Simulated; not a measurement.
**Two runs on TiAu**

The cell is COD entry 1510312, as deposited and not checked against the literature; nothing was relaxed.

First run: DFT, PBEsol, all-electron LAPW, scalar-relativistic.

Command: `dft run input.yaml --threads 1 --pin off --max-ram 2048MiB --backend cpu --events-out ev --progress --plain --runs-dir out` The run took about 12 s on 1 thread of a shared machine.

```yaml
crystal:
  lattice:
    - [3.254, 0.0, 0.0]
    - [0.0, 3.254, 0.0]
    - [0.0, 0.0, 3.254]
  atoms:
    - { symbol: Ti, position: [0.5, 0.5, 0.5] }
    - { symbol: Au, position: [0.0, 0.0, 0.0] }
kpoints:
  mp_grid: { grid: [10, 10, 10] }
  band_path:
    path:
      - [0.0, 0.0, 0.0]
      - [0.0, 0.5, 0.0]
      - [0.5, 0.5, 0.0]
      - [0.0, 0.0, 0.0]
      - [0.5, 0.5, 0.5]
      - [0.0, 0.5, 0.0]
      - [0.5, 0.5, 0.5]
      - [0.5, 0.5, 0.0]
    npoints: 5
scf:
  occupations: { method: fermi_dirac, width: 0.08 }
hamiltonian:
  xc: pbesol
  pseudopotentials: { kind: all_electron, lapw: { basis_error: 0.001 } }
output:
  forces: true
  stress: true
  eigenvalues: true
```

Result: converged; pressure -4.79 GPa; 10 SCF iterations.

Spin polarisation is left out, and whether a magnetic state lies lower isn't shown here.

Spin–orbit coupling is left out, though it moves levels of the heavy atoms by tenths of an eV or more.

A second run of a changed input logged this at its end:

```
        0.000000   15775.929315      -0.000000
        0.000000      -0.000000   15775.929315
  P = ⅓ Tr σ = 15775.9293 GPa (157759.293 kbar)
--- Band table (eV; the first three rows and the last of 56) ---
  k-point 0: bands = ["-599.9317", "-417.0313", "-417.0313", "-417.0313", "-385.3850", "-292.8469", "-292.8469", "-292.8469", "-197.4835", "-197.4835", "-197.4835", "-197.4072", "-197.4072", "6.9363", "45.7635", "45.7635", "45.7635", "45.7996", "45.7996", "45.7996", "45.8936", "61.1601", "61.1601", "61.1601", "68.0409", "89.0947", "89.0947", "104.0529", "104.0529", "104.0529", "117.4093", "117.4093", "117.4093", "132.8637", "132.8637", "148.5293", "148.7171", "148.7171", "148.7171", "153.8316", "153.8316", "153.8316", "178.6741"]
  k-point 1: bands = ["-599.9317", "-417.0314", "-417.0313", "-417.0313", "-385.3850", "-292.8469", "-292.8468", "-292.8468", "-197.4838", "-197.4838", "-197.4835", "-197.4071", "-197.4059", "7.2008", "45.7484", "45.7523", "45.7731", "45.7731", "45.8314", "45.8314", "45.8845", "57.6511", "61.4060", "61.4060", "70.3504", "89.5490", "91.3683", "102.1350", "102.1350", "103.0011", "117.8852", "118.6967", "118.6967", "129.0718", "133.9297", "149.7266", "150.7551", "150.7551", "151.5602", "151.6118", "151.6118", "153.2702", "177.3162"]
  k-point 2: bands = ["-599.9317", "-417.0315", "-417.0313", "-417.0313", "-385.3850", "-292.8470", "-292.8468", "-292.8468", "-197.4844", "-197.4844", "-197.4835", "-197.4071", "-197.4027", "7.9327", "45.6179", "45.7091", "45.7836", "45.7836", "45.8607", "45.9276", "45.9276", "52.0628", "62.0983", "62.0983", "73.4210", "90.8748", "94.6422", "98.1181", "98.1181", "103.1252", "119.2920", "121.3161", "121.3161", "122.5234", "136.0558", "146.5561", "146.7864", "146.7864", "153.2906", "156.4058", "156.4058", "162.0334", "174.2674"]
  k-point 55: bands = ["-599.9316", "-417.0319", "-417.0319", "-417.0319", "-385.3848", "-292.8472", "-292.8472", "-292.8472", "-197.4883", "-197.4883", "-197.4883", "-197.3877", "-197.3877", "16.0452", "45.3362", "45.6047", "45.6047", "45.6047", "46.0562", "46.0562", "46.0562", "52.5080", "52.5080", "52.5080", "74.6681", "74.6681", "74.6681", "74.8406", "137.1846", "137.1846", "137.1846", "139.8816", "139.8816", "139.8816", "140.3314", "140.3314", "146.6710", "146.6710", "165.6035", "165.6035", "165.6035", "177.5657", "177.5657"]
```

Task: What was wrong with the input?

Result: A lattice far too small, by this change (others could give a like log):
```diff
@@ -1,7 +1,7 @@
 crystal:
   lattice:
-    - [3.254, 0.0, 0.0]
-    - [0.0, 3.254, 0.0]
-    - [0.0, 0.0, 3.254]
+    - [1.72194196, 0.0, 0.0]
+    - [0.0, 1.72194196, 0.0]
+    - [0.0, 0.0, 1.72194196]
   atoms:
     - { symbol: Ti, position: [0.5, 0.5, 0.5] }
@@ -22,4 +22,5 @@
 scf:
   occupations: { method: fermi_dirac, width: 0.08 }
+  max_iter: 60
 hamiltonian:
   xc: pbesol
```
